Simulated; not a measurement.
Crystal: MoS2.

```
CELL_PARAMETERS angstrom
1.58000 0.91221 6.15000
-1.58000 0.91221 6.15000
0.00000 -1.82443 6.15000
ATOMIC_POSITIONS crystal
Mo 0.00000 0.00000 0.00000
S 0.41700 0.41700 0.41700
S 0.25000 0.25000 0.25000
```

Measurements of this composition are mostly on another form, of space group No. 194.

Base run:

```yaml
Program: an electronic-structure code
Functional: PBE
Potentials_or_basis: all-electron LAPW, scalar-relativistic
Cutoff: 246 eV (chosen from the basis error)
Basis_error_allowed: 0.002 eV/atom
k_mesh: 10 × 10 × 10
Occupations: fermi-dirac, width 0.05 eV
Spin: no spin polarisation
```

Its results: band gap on the k mesh 0.96 eV, indirect (least direct gap 1.96 eV); pressure 5.4 GPa; largest force 0.522 eV/Å.

**Question.** The run is repeated on the same cell with these changes: functional from PBE to r2SCAN. What comes out?

**Answer.** Band gap on the k mesh 1.06 eV, indirect (least direct gap 2.07 eV); pressure 4.2 GPa; largest force 0.363 eV/Å.

r2SCAN gives the wider gap, since meta-GGAs in the generalised Kohn-Sham scheme recover part of the derivative discontinuity.

A k mesh can miss the band edges.

Wall times with 3 atoms in the input: r2SCAN band structure, 60 s; PBE band structure, 65 s. They ran on 2 threads of Intel Xeon at 2.7 GHz. The times give a sense of scale, and aren't a controlled comparison. The hosts were shared, so the times are rough. The program was a development build.
